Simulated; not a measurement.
Deforming Ti2Cd

```
Ti Cd
1.0
    -1.43250    1.43250    6.71000
     1.43250   -1.43250    6.71000
     1.43250    1.43250   -6.71000
Ti Cd
2 1
Cartesian
  0.0000 0.0000 4.3481
  0.0000 0.0000 9.0719
  0.0000 0.0000 0.0000
```

Atom numbers follow the list: Ti1, Ti2, Cd3.

The geometry is COD entry 1525205, unchecked; take it as a test cell.

The calculation used DFT, LDA, PAW with the program's default frozen-core files, scalar-relativistic.

Numerical set-up: a Γ-centred 16×16×16 k mesh, Fermi–Dirac smearing of 0.08 eV, cutoff 420 eV, no spin polarisation; the PAW files were made with PBE, and the program remakes their frozen cores for this functional.

The unchanged cell is at -8.11 GPa.

In a metal, stresses and small energies carry noise from the k mesh.

x, y and z are the Cartesian axes of the cell as listed; fractional coordinates follow a strain, and an engineering shear is twice the off-diagonal strain component.

(1) One change gave: energy change +2.4 meV/atom; stress change (xx, yy, zz, yz, xz, xy) 0.05, 0.05, 0.11, -1.13, -1.13, -0.07 GPa, compression positive; change of the force on Ti1 (-0.021, -0.021, 0.002) eV/Å. Which change was it?
A. equal xy, yz and zx engineering shear strains of +1 %
B. equal xy, yz and zx engineering shear strains of +2 %
C. equal xy, yz and zx engineering shear strains of -1 %
D. equal xy, yz and zx engineering shear strains of -2 %

## Answers

(1) B. For equal xy, yz and zx engineering shear strains of -2 %: energy change +2.8 meV/atom; stress change (xx, yy, zz, yz, xz, xy) 0.05, 0.05, 0.11, 1.25, 1.25, 0.19 GPa, compression positive; change of the force on Ti1 (0.030, 0.030, 0.001) eV/Å. For equal xy, yz and zx engineering shear strains of -1 %: energy change +0.7 meV/atom; stress change (xx, yy, zz, yz, xz, xy) 0.01, 0.01, 0.03, 0.61, 0.61, 0.08 GPa, compression positive; change of the force on Ti1 (0.014, 0.014, 0.000) eV/Å. For equal xy, yz and zx engineering shear strains of +1 %: energy change +0.6 meV/atom; stress change (xx, yy, zz, yz, xz, xy) 0.01, 0.01, 0.03, -0.58, -0.58, -0.05 GPa, compression positive; change of the force on Ti1 (-0.012, -0.012, 0.000) eV/Å.

Cost: 5 timed runs behind this (inputs of 3 atoms) took 66 to 69 s of wall time each (median 68 s), on one thread of Arm Neoverse V1. Launch command: `dft run input.yaml --threads 1 --pin off --max-ram 4096MiB --backend cpu --events-out ev --progress --plain --runs-dir out`. The hosts were shared, and the program was a development build.
